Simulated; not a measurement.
**Gradients in AlH3 at several cell volumes**

Reference cell: an entry of the Crystallography Open Database (COD), ions relaxed with PBE at fixed cell.

```cif
data_AlH3
_symmetry_space_group_name_H-M 'Pnnm'
_symmetry_Int_Tables_number 58
_cell_length_a 5.3806
_cell_length_b 7.3555
_cell_length_c 5.7751
_cell_angle_alpha 90.000
_cell_angle_beta 90.000
_cell_angle_gamma 90.000
loop_
_atom_site_label
_atom_site_type_symbol
_atom_site_symmetry_multiplicity
_atom_site_Wyckoff_symbol
_atom_site_fract_x
_atom_site_fract_y
_atom_site_fract_z
Al1 Al 2 b 0.0000 0.0000 0.5000
Al3 Al 4 g 0.7889 0.0865 0.0000
H7 H 2 d 0.0000 0.5000 0.5000
H9 H 8 h 0.7966 0.0861 0.2988
H17 H 4 g 0.1009 0.1394 0.0000
H21 H 4 g 0.6787 0.3025 0.0000
```

One atom of each set is listed.

Level of theory: DFT, PBE, plane waves and PAW, scalar-relativistic, 420 eV cutoff, Γ-centred 5×4×5 k-points, Fermi–Dirac smearing 0.02 eV.

The cell is scaled uniformly, and the ions relax again at each size. Five of the sites with a gradient are followed.

**Question.** How do the gradients (10²¹ V/m²) respond?

**Answer.** 

| V/V₀ | Al1 V_zz (η) | Al3 V_zz (η) | H7 V_zz (η) | H9 V_zz (η) | H17 V_zz (η) |
| --- | --- | --- | --- | --- | --- |
| 0.96 | 0.77 (0.32) | -0.70 (0.69) | 1.82 (0.00) | 1.19 (0.25) | -0.62 (0.78) |
| 1.00 | 0.95 (0.06) | -0.75 (0.70) | 1.70 (0.00) | 1.17 (0.23) | -0.61 (0.80) |
| 1.03 | 1.05 (0.27) | -0.79 (0.70) | 1.62 (0.00) | 1.15 (0.22) | -0.60 (0.81) |

Logarithmic slopes d ln|V_zz|/d ln V over the series: Al1 4.5, Al3 1.6, H7 -1.6, H9 -0.4, H17 -0.5. Point charges on a uniformly scaled lattice would give −1; atoms that shift within the cell as it changes, and charge that moves in the bonds, make the difference.

Cost: 3 timed runs behind this (inputs of 24 atoms) took 24 to 38 s of wall time each, on one thread of Intel Xeon Platinum 8488C (Sapphire Rapids). Launch command: `dft run input.yaml --threads 1 --pin off --max-ram 3072MiB --backend cpu --events-out ev --progress --plain --runs-dir out`. The hosts were shared, so the times are rough. The program was a development build.
